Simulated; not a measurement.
Runs of the program on Sn. It takes space group Im-3m (No. 229, cubic). Conventional cell: a = 3.789 Å, b = 3.789 Å, c = 3.789 Å, α = 90.00°, β = 90.00°, γ = 90.00°. Sn (site symmetry m-3m) has 8 Sn at 3.28 Å as nearest neighbours. This isn't the form of Sn at room conditions, which is tetragonal (white tin).

```tsv
task	level	potentials or basis	cutoff (eV)	smearing	basis error allowed	pressure (GPa)
band structure	PBEsol	all-electron PAW datasets made for the crystal	240	fermi-dirac 0.05 eV	-	-2.2
band structure	PBEsol	all-electron LAPW, non-relativistic	170	fermi-dirac 0.05 eV	0.001 eV/atom	-2.5
single point	LDA	all-electron LAPW, scalar-relativistic	171	gaussian 0.02 eV	0.001 eV/atom	-3.4
band structure	r2SCAN	all-electron LAPW, scalar-relativistic	171	fermi-dirac 0.05 eV	0.001 eV/atom	(a)
```

Alike in all rows: no spin polarisation; cell as given; k mesh 10 × 10 × 10.

Task: Estimate the missing entries.

Result: (a) -0.7.

Caveats: relativity is left out, which matters for the heavier elements (some runs).

Not every run made on this cell is shown here.

Run times: 4 timed runs behind this needed 2.5 to 8.4 s of wall time each, on one thread of various AMD EPYC and Intel Xeon processors. The hosts were shared, so the times are rough. The program was a development build.
